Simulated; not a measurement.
## CaC2: axial (c/a) deformation path

Computed with an electronic-structure code, DFT r2SCAN, scalar-relativistic, plane waves, PAW. The runs took a 500 eV cutoff, a Γ-centred 8×8×8 mesh and Gaussian smearing (0.05 eV). No spin polarisation. Energies are free energies at this smearing, counted from the undisturbed cell; pressure is positive in compression.

Zero of the scan (relaxed at this level; it needn't be the usual structure):

```
Ca C
1.0
    -1.88913    2.43549    2.66492
     1.88913   -2.43549    2.66492
     1.88913    2.43549   -2.66492
Ca C
1 2
Cartesian
  0.0000 0.0000 0.0000
  1.8891 1.8112 0.0000
  0.0000 0.6243 2.6649
```

At fixed volume and fractional coordinates, lengths along (0.000, 0.000, 1.000) are scaled against those across it; ρ is that ratio over its starting value.

(ρ, ΔE (meV/atom)): (0.850, 172.7), (0.920, 43.1), (1.000, 0.0), (1.100, 52.2), (1.200, 187.3)

Timing: 5 of the runs behind this (r2SCAN single point; inputs of 3 atoms) took 8.4 to 13 s of wall time each (median 11 s), on one thread (processor not recorded). The program was a development build.
